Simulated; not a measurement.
**BiO under changes of volume**

One of the cells (21.630 Å³/atom); the others are scaled copies at fixed shape and fractional positions:

```xyz
2
Lattice="1.9999 1.1546 3.1223 -1.9999 1.1546 3.1223 0.0000 -2.3093 3.1223" Properties=species:S:1:pos:R:3 pbc="T T T"
Bi    0.0000    0.0000    0.0681
O     0.0000    0.0000    2.5078
```

The cell comes from a database or a generator and needn't be the stable form of this composition.

| Property | Result |
| --- | --- |
| Program | unnamed code |
| Functional | PBEsol |
| Potentials or basis | built-in PAW |
| Cutoff | 420 eV (not typed: the program's choice for these potentials) |
| k mesh | 8 × 8 × 8 |
| Occupations | fermi-dirac, width 0.05 eV |
| Spin | no spin polarisation |

```tsv
volume (Å³/atom)	energy over the lowest point (meV/atom)	pressure (GPa)	largest force (eV/Å)
20.332	3.78	2.4	0.006
20.765	0.00	0.4	0.017
21.197	1.33	-1.3	0.026
21.630	?	?	?
22.063	16.89	-4.3	0.043
22.495	30.30	-5.6	0.051
22.928	46.91	-6.7	0.057
```

**Question.** What does the run at 21.630 Å³/atom give?

**Answer.** Energy over the lowest point 7.09 meV/atom; pressure -2.9 GPa; largest force 0.035 eV/Å.

Worked out: A Birch-Murnaghan fit of order 3 (a polynomial in V^(-2/3)) to the other rows has its minimum at 20.86 Å³/atom with B0 = V·E''(V) = 88 GPa and B' = 4.4 at fixed shape and positions, which overstates the stiffness. It gives 7.09 meV/atom at 21.630 Å³/atom, against the run's 7.09, and -dE/dV = -2.9 GPa, against -2.9.

Energies are extrapolated to zero smearing.

Caveats: an odd number of electrons without spin polarisation forces a metal; a magnetic or distorted state may lie lower; the PAW data sets come from PBE, with cores solved anew for the run's functional, which leaves a small shift of forces and pressure.

Cost: 7 timed runs behind this (PBEsol single point; inputs of 2 atoms) needed 2.6 to 5.3 s of wall time each (median 2.8 s), on 2 threads of AMD EPYC 7R43 (Zen 3). Launch command: `dft run input.yaml --threads 2 --pin off --max-ram 5632MiB --backend cpu --events-out ev --progress --plain --runs-dir out`. The hosts were shared, so the times are rough. The program was a development build.
